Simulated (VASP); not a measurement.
A run of VASP 6.6.1 is set up as follows.

File INCAR:

```
SYSTEM = SrPd2
PREC = Accurate
ENCUT = 520
EDIFF = 1E-6
ISMEAR = 0
SIGMA = 0.1
LREAL = .FALSE.
LASPH = .TRUE.
NELM = 100
ALGO = Normal
ISIF = 2
LWAVE = .FALSE.
LCHARG = .FALSE.
GGA = PE
NBANDS = 39
```

Contents of KPOINTS:

```
Automatic mesh
0
G
  4 4 4
  0 0 0
```

POSCAR

```
SrPd2
1.0
    0.0000000000      3.9356250000      3.9356250000
    3.9356250000      0.0000000000      3.9356250000
    3.9356250000      3.9356250000      0.0000000000
Sr Pd
2 4
Direct
    0.7500000000      0.7500000000      0.7500000000
    0.5000000000      0.5000000000      0.5000000000
    0.1250000000      0.6250000000      0.1250000000
    0.1250000000      0.1250000000      0.6250000000
    0.6250000000      0.1250000000      0.1250000000
    0.1250000000      0.1250000000      0.1250000000
```

Potentials or basis: VASP PAW PBE potentials, release 64 (Sr_sv, Pd).

Command:

```console
$ cat potpaw_PBE.64/Sr_sv/POTCAR potpaw_PBE.64/Pd/POTCAR > POTCAR
$ mpirun -np 1 vasp_std > vasp.out
```

Task: What does it give for the band gap on the k mesh?

Result: None (metal or under the smearing width).

Task: Predict the pressure.

Result: 1.7 GPa.

The PBE single point behind this (6 atoms in its input) took 36 s of wall time on one MPI rank of AMD EPYC 9R14 (Zen 4). The host was shared with other jobs.
